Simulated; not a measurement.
Crystal: BaAs2Ru2.

```
Ba Ru As
1.0
    -2.08560    2.08560    6.21246
     2.08560   -2.08560    6.21246
     2.08560    2.08560   -6.21246
Ba Ru As
1 2 2
Direct
  0.00000 0.00000 0.00000
  0.25000 0.75000 0.50000
  0.75000 0.25000 0.50000
  0.34863 0.34863 0.00000
  0.65137 0.65137 0.00000
```

The cell is a database's computed one.

* Program: an electronic-structure code
* Task: relaxation of cell and atoms
* Functional: revPBE
* Potentials or basis: built-in PAW
* Cutoff: 420 eV (not typed: the program's choice for these potentials)
* k mesh: 9 × 9 × 9
* Occupations: fermi-dirac, width 0.05 eV
* Spin: no spin polarisation

At the start: volume 21.62 Å³/atom.

Question: How do energy, volume and symmetry change on relaxing?

Answer: It ends after 5 steps and the volume is 22.14 Å³/atom (+2.4 %); space group I4/mmm (No. 139, to 0.05 Å).

Step by step:
```
step  energy change (eV)  largest force (eV/Å)  volume (Å³)
   1              0.0000                0.4831       108.09
   2             -0.0321                0.0034       111.44
   3             -0.0337                0.0176       110.65
   4             -0.0337                0.0004       110.71
   5             -0.0342                0.0003       110.71
```

Final structure:
```
Ba Ru As
1.0
    -2.10656    2.10656    6.23682
     2.10656   -2.10656    6.23682
     2.10656    2.10656   -6.23682
Ba Ru As
1 2 2
Direct
  0.00000 0.00000 0.00000
  0.25000 0.75000 0.50000
  0.75000 0.25000 0.50000
  0.34970 0.34970 0.00000
  0.65030 0.65030 0.00000
```

Caveat: the plane-wave basis is chosen anew once the cell has moved, so the energies of steps on either side of that aren't comparable; the PAW data sets come from PBE, with cores solved anew for the run's functional, which leaves a small shift of forces and pressure.

Run time: the revPBE cell relaxation behind this (5 atoms in its input) needed 16 s of wall time on 2 threads of AMD EPYC 9R45 (Zen 5), with a peak memory of 0.72 GiB. Launch command: `dft run input.yaml --threads 2 --pin off --max-ram 5632MiB --backend cpu --events-out ev --progress --plain --runs-dir out`. The host was shared, so the time is rough. The program was a development build.
